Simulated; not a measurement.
How long does this run take?

```yaml
crystal:
  lattice:
    - [4.6633673117, 0.0, 0.0]
    - [0.0, 4.6777412272, 0.0]
    - [-0.0076661495, 0.0, 6.5486111414]
  atoms:
    - { symbol: K, position: [0.75019247, 0.75, 0.75012039] }
    - { symbol: K, position: [0.24980753, 0.25, 0.24987961] }
    - { symbol: B, position: [0.2504897, 0.25, 0.74995806] }
    - { symbol: B, position: [0.7495103, 0.75, 0.25004194] }
    - { symbol: H, position: [0.53482504, 0.75, 0.14211604] }
    - { symbol: H, position: [0.74955405, 0.96359308, 0.35808484] }
    - { symbol: H, position: [0.96397217, 0.75, 0.1422317] }
    - { symbol: H, position: [0.03602783, 0.25, 0.8577683] }
    - { symbol: H, position: [0.25044595, 0.03640692, 0.64191516] }
    - { symbol: H, position: [0.25044595, 0.46359308, 0.64191516] }
    - { symbol: H, position: [0.46517496, 0.25, 0.85788396] }
    - { symbol: H, position: [0.74955405, 0.53640692, 0.35808484] }
kpoints:
  mp_grid: { grid: [6, 6, 4] }
scf:
  occupations: { method: fermi_dirac, width: 0.02 }
hamiltonian:
  xc: lda
  pseudopotentials: { kind: paw }
output:
  forces: true
  stress: true
  populations: true
  efg:
    quadrupole_moments_barn: { K: 0.0603, B: 0.04059, H: 0.00285783 }
    contact_densities: true
  write_density: true
  write_potential: true
  elf: true
  volumetric_format: npy
```

```sh
dft run input.yaml --threads 1 --pin off --max-ram 2560MiB --backend cpu --events-out ev --progress --plain --runs-dir out
```

It runs on 1 thread of Arm Neoverse V1 (aarch64; 8 cores open to the job, memory cap 2.5 GiB, no GPU), a shared host with a load of 0.8 a core.

Q: Estimate the wall time and the peak memory.

A: About 18 s of wall time (18 s of CPU time) and 0.45 GiB. The run holds 32 valence electrons in 28 bands, about 2773 plane waves a k-point and 56 irreducible k-points, and took 7 SCF iterations. Times on a shared host vary by tens of per cent.
